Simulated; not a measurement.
ZrIr, space group Pm-3m, an equation of state with a fit

Run with an electronic-structure code, Python API.

The script, `run_eos.py`:
```python
"""Energy against volume for ZrIr, with a fit."""

import dft as az
import numpy as np
from scipy.optimize import curve_fit

vectors0 = np.array([
    [3.318, 0.0, 0.0],
    [0.0, 3.318, 0.0],
    [0.0, 0.0, 3.318],
])
sites = [
    ("Zr", (0.5, 0.5, 0.5)),
    ("Ir", (0.0, 0.0, 0.0)),
]


def build(cell):
    crystal = az.Crystal(lattice=az.Lattice.of(cell))
    for symbol, position in sites:
        crystal = crystal.atom(symbol, position)
    return crystal

def vinet(v, e0, v0, b0, b1):
    eta = (v / v0) ** (1 / 3)
    return e0 + 2 * b0 * v0 / (b1 - 1) ** 2 * (2 - (5 + 3 * b1 * (eta - 1) - 3 * eta) * np.exp(-1.5 * (b1 - 1) * (eta - 1)))

# uniform scaling of the cell
volumes, energies, pressures = [], [], []
for scale in np.linspace(0.88, 1.12, 7):
    cell = vectors0 * scale ** (1 / 3)
    calculation = (
        build(cell).calculation()
        .functional("lda")
        .occupations(az.OccupationsMethod.FERMI_DIRAC, width=50 * az.meV)  # the run then minimises F = E - TS
        .scf(tolerance=1e-08)
        .basis(500)  # a bare number is in eV
        .kpoints(7, 7, 7)  # sampling of the Brillouin zone
        .stress()  # positive in compression
    )
    data = calculation.run().report
    volumes.append(abs(np.linalg.det(cell)) / len(sites))
    energies.append(data["free_energy_ev"] / len(sites))
    pressures.append(np.trace(data["stress_gpa"]) / 3)
    print(f"V = {volumes[-1]:8.4f} A^3/atom  F = {energies[-1]:.5f} eV/atom  P = {pressures[-1]:8.3f} GPa")

guess = (min(energies), volumes[int(np.argmin(energies))], 0.5, 4.5)
(e0, v0, b0, b1), _ = curve_fit(vinet, np.array(volumes), np.array(energies), p0=guess, maxfev=20000)
print(f"Vinet fit: V0 = {v0:.4f} A^3/atom, B0 = {160.21766 * b0:.1f} GPa, B1 = {b1:.2f}")
print("largest residual", round(1000 * float(np.abs(vinet(np.array(volumes), e0, v0, b0, b1) - energies).max()), 3), "meV/atom")
```

Running `python run_eos.py` prints:
```text
DeckWarning: output.stress: scf.convergence.dr2_threshold = 1e-8 eV is looser than the 2e-10 eV advised for a printed stress (1e-10 eV for each atom of the cell: 2). What an SCF threshold leaves in a [...]
V =  16.0724 A^3/atom  F = -7871.13495 eV/atom  P =   15.189 GPa
V =  16.8030 A^3/atom  F = -7871.17799 eV/atom  P =    4.109 GPa
V =  17.5336 A^3/atom  F = -7871.17568 eV/atom  P =   -4.814 GPa
V =  18.2641 A^3/atom  F = -7871.13660 eV/atom  P =  -12.079 GPa
V =  18.9947 A^3/atom  F = -7871.06768 eV/atom  P =  -17.927 GPa
V =  19.7253 A^3/atom  F = -7870.97494 eV/atom  P =  -22.568 GPa
V =  20.4558 A^3/atom  F = -7870.86337 eV/atom  P =  -26.224 GPa
Vinet fit: V0 = 17.1193 A^3/atom, B0 = 212.6 GPa, B1 = 4.00
largest residual 0.093 meV/atom
```
(Warnings from the package without file and line, shortened.)

A third-order Birch-Murnaghan fit through the 7 points (the script's own form differs a little) has its minimum at 17.12 Å³ an atom, 6.3 % below the typed cell, with a bulk modulus of 213 GPa. From that minimum the energy rises by 47.1 meV an atom on the compressed side and 318.7 meV on the expanded side. The window is off centre, so dB/dP is rough.

Notes:
- Total energies depend on the potentials; only differences at equal settings carry meaning.
- For a metal this k-point mesh is coarse: on a finer one energies can move by several to tens of meV an atom and pressures by half a GPa or more, differences at one mesh by less.
- Pressure is positive in compression.
- Spin-orbit coupling, which matters for elements this heavy, is left out.
- At these settings the cell as given stands under about -12 GPa, so it isn't at this functional's equilibrium volume.
- The starting cell is as deposited in a crystallographic database; the results hold for this polymorph, which needn't be the stable one.
- Finished in 9.1 s on 1 thread of Arm Neoverse V1, on a shared host, peak memory 0.43 GiB.

(Lines on the test bed's own set-up are left out of the output.)
